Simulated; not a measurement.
Here is a calculation.

run.py

```python
import json

import ase.io
import numpy as np

import dft as az

atoms = ase.io.read("SiRu.cif")
atoms.info.pop("occupancy", None)

calculation = (
    az.Crystal.from_ase(atoms)
    .symmetry(detect=False)
    .calculation()
    .kpoints(9, 9, 9)
    .functional("lda")
    .pseudopotentials(kind="paw", accuracy="standard", xc_functional="lda")
    .spin("noncollinear", soc=False)
    .occupations(method="tetrahedron")
    .populations(orbitals="intrinsic")
    .bader_charges()
    .forces()
    .stress()
)
outcome = calculation.run(threads=2, events_out="events.jsonl")

report = outcome.report
for line in open("events.jsonl"):
    event = json.loads(line)
    if event["event"] == "scf_iter":
        d = event["data"]
        print(f"SCF {d['iter']:3d}  HF = {d['harris_foulkes_ev']:.6f} eV  dr2 = {d['dr2_ev']:.2e} eV")
    elif event["event"] in ("relax_step", "md_step"):
        d = event["data"]
        print(f"{event['event']} {d['step']:3d}  E = {d['lagrangian_ev']:.6f} eV")
np.set_printoptions(precision=5, suppress=True, linewidth=110)
print("converged:", report["converged"], "after", report["n_iterations"], "iterations")
print(f"free energy {report['free_energy_ev']:.6f} eV, Fermi level {report['fermi_energy_ev']:.4f} eV")
for key in ("band_edges_ev", "magnetization_mub", "site_moments_mub", "site_moments_nc_mub", "forces_ev_ang",
                "stress_gpa"):
    if report.get(key) is not None:
        print(key, np.array(report[key]), sep="\n")
```

The input SiRu.cif:

```cif
data_SiRu
_cell_length_a 2.91612407
_cell_length_b 2.91612407
_cell_length_c 2.91612407
_cell_angle_alpha 90.00000000
_cell_angle_beta 90.00000000
_cell_angle_gamma 90.00000000
_space_group_name_H-M_alt 'P1'
_space_group_name_Hall 'P 1'
_space_group_IT_number 1
loop_
_space_group_symop_operation_xyz
'x,y,z'
loop_
_atom_site_label
_atom_site_type_symbol
_atom_site_symmetry_multiplicity
_atom_site_Wyckoff_symbol
_atom_site_fract_x
_atom_site_fract_y
_atom_site_fract_z
_atom_site_occupancy
Ru1 Ru 1 a 0.0000000000 0.0000000000 0.0000000000 1
Si1 Si 1 a 0.5000000000 0.5000000000 0.5000000000 1
```

Potentials or basis: JTH PAW LDA.

Command:

```sh
$ python run.py
```

Problem. Estimate the Bader charges.

Solution. Ru -0.74; Si +0.74 e.

Problem. Estimate the band gap on the k mesh.

Solution. None (metal or under the smearing width).

Moments on the atoms (μB; x, y, z):
```
Ru  0.00 0.00 0.00
Si  0.00 0.00 0.00
```

Caveat: with tetrahedron occupations forces and stress needn't match the slope of the energy.

The run behind this (2 atoms in its input) took 5.9 min (wall time) on 2 threads of Arm Neoverse V1. The host was shared with other jobs. The program was a development build.
